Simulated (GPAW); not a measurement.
Runs of GPAW 26.7.0 on NbC (Niobocarbide). It takes space group Fm-3m (No. 225, cubic). Conventional cell: a = 4.469 Å, b = 4.469 Å, c = 4.469 Å, α = 90.00°, β = 90.00°, γ = 90.00°. Nb (site symmetry m-3m) has 6 C at 2.23 Å as nearest neighbours. Around C (site symmetry m-3m) lie 6 Nb at 2.23 Å. 

```tsv
task	level	potentials or basis	spin	cell	k mesh	eigensolver	band path	band points	spin axis theta (degrees)	spin axis phi (degrees)	pressure (GPa)
band structure	BLYP	PAW data sets generated in the run's folder for this functional, pw	off	as given	10 × 10 × 10	davidson	GXWKGLUWLK,UX	60	-	-	(a)
band structure	r2SCAN	GPAW PAW data sets (gpaw-data 1.2.1), pw	SOC, no magnetisation	as given	7 × 7 × 7	-	GXWKGLUWLK,UX	80	90	0	1.8
relaxation of cell and atoms	BLYP	PAW data sets generated in the run's folder for this functional, pw	off	relaxed	10 × 10 × 10	davidson	-	-	-	-	0.2
band structure	r2SCAN	GPAW PAW data sets (gpaw-data 1.2.1), pw	off	as given	10 × 10 × 10	-	GXWKGLUWLK,UX	100	-	-	1.7
```

Alike in all rows: cutoff (eV) 800; smearing fermi-dirac 0.05 eV.

Problem. Fill in the values left out.

Solution. (a) 10.9.

Caveats: the PAW data sets were made with another functional, which shifts forces and pressure a little (some runs); spin-orbit coupling was added after a scalar SCF, so levels and gaps hold it while energy, forces, pressure and moments don't (some runs); the real-space grid changes only in steps as the cell moves (some runs).

Runs at the PBE level aren't shown here.

Wall-clock times with 2 atoms in the input: BLYP band structure, 41 s; BLYP cell relaxation, 64 s; r2SCAN band structure (2 runs), 1.7 to 2.6 min each. They ran on one thread of Arm Neoverse V1. Each time covers all that its run computed. The hosts were shared with other jobs.
